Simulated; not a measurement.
Runs of the program on TlBiSe2. Symmetry: R-3m, No. 166, trigonal system. The conventional cell has a = 4.282 Å, b = 4.282 Å, c = 22.755 Å, α = 90.00°, β = 90.00°, γ = 120.00°. Bi (site symmetry -3m) has 6 Se at 2.97 Å as nearest neighbours. Tl (site symmetry -3m) is surrounded by 6 Se at 3.28 Å. Around Se (site symmetry 3m) lie 3 Bi at 2.97 Å and 3 Tl at 3.28 Å. The cell comes from a database or a generator and needn't be the stable form of this composition.

```csv
potentials or basis,spin,k mesh,cutoff (eV),basis error allowed,gap on the mesh (eV),pressure (GPa),largest force (eV/Å)
"all-electron LAPW, scalar-relativistic",off,5 × 5 × 5,186,0.002 eV/atom,0.13,-1.7,(b)
"all-electron LAPW, scalar-relativistic",off,7 × 7 × 7,186,0.002 eV/atom,0.12,-1.6,0.05
"all-electron LAPW, relativistic spinors","SOC, no magnetisation",5 × 5 × 5,186,0.002 eV/atom,0.28,-1.7,0.22
"all-electron LAPW, non-relativistic",off,7 × 7 × 7,185,0.002 eV/atom,0.10,-0.3,(a)
all-electron PAW datasets made for the crystal,off,7 × 7 × 7,240,-,0.12,-1.6,0.05
```

Alike in all rows: task band structure; level PBEsol; cell as given; smearing fermi-dirac 0.05 eV.

Task: Fill in the values left out.

Result: (a) 0.51; (b) 0.07.


A k mesh can miss the band edges, and rows without SOC leave out spin-orbit coupling on Bi, Se, Tl.

The runs don't all hold the same shells in valence.

Wall times with 4 atoms in the input: PBEsol band structure (4 runs), 21 to 54 s each; PBEsol band structure with spin-orbit coupling, 3.7 min. They ran on 2 threads of Arm Neoverse V1 or Intel Xeon at 2.5 GHz (Skylake/Cascade Lake). The times give a sense of scale, and aren't a controlled comparison. The hosts were shared, so the times are rough. The program was a development build.
